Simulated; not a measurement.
# What DFT gives for KAs4ClO6

```
CELL_PARAMETERS angstrom
5.18214 0.00000 0.00000
-2.59107 4.48786 0.00000
0.00000 0.00000 8.77448
ATOMIC_POSITIONS crystal
As 0.33333 0.66667 0.29528
As 0.66667 0.33333 0.29528
As 0.33333 0.66667 0.70472
As 0.66667 0.33333 0.70472
K 0.00000 0.00000 0.00000
Cl 0.00000 0.00000 0.50000
O 0.50000 0.50000 0.18610
O 0.00000 0.50000 0.18610
O 0.50000 0.00000 0.18610
O 0.50000 0.50000 0.81390
O 0.50000 0.00000 0.81390
O 0.00000 0.50000 0.81390
```

Single point with PBE, no spin polarisation. Cutoff 420 eV, PAW datasets, 6×6×3 Γ-centred k mesh, fermi-dirac filling (width 0.1 eV).

Q: Which orbitals make up the band edges?

A: Within 0.7 eV of the edges, the states project mainly on O p (36 %), Cl p (30 %) and As s (17 %) below the gap and on As p (57 %) and O p (22 %) above it.

Q: Describe some of the short contacts.

A: As–O at 1.78 Å: least valence density 1.13 e/Å³ and ELF 0.59 there. K–O at 3.06 Å: least valence density 0.05 e/Å³ and ELF 0.02 there, a closed-shell (ionic or weak) contact. Cl–As at 3.49 Å: least valence density 0.07 e/Å³ and ELF 0.06 there, a closed-shell (ionic or weak) contact. Both are smooth PAW fields, read partly inside the augmentation spheres.

Q: What does the stress say?

A: The pressure is 8.6 GPa (compression positive), so with the atoms held at these fractions the cell would first expand; the forces are large, so a full relaxation may end otherwise. The principal stresses 7.4, 9.1, 9.1 GPa differ, so its shape would change too.

Q: Metal or insulator? Give the gap.

A: The gap is 3.62 eV, indirect (the least direct gap found is 3.74 eV).

Q: Give the Bader charges.

A: Bader charges in e: K +0.90, As +1.74, Cl -0.74, O -1.18. In the mean As gives up most and O takes most.

Origin: a database entry at a rescaled volume. Caveats: atoms or cell far from equilibrium.

Time and hardware: the run behind this (12 atoms in its input) took 2.1 min of wall time on one thread (processor not recorded). The program was a development build.
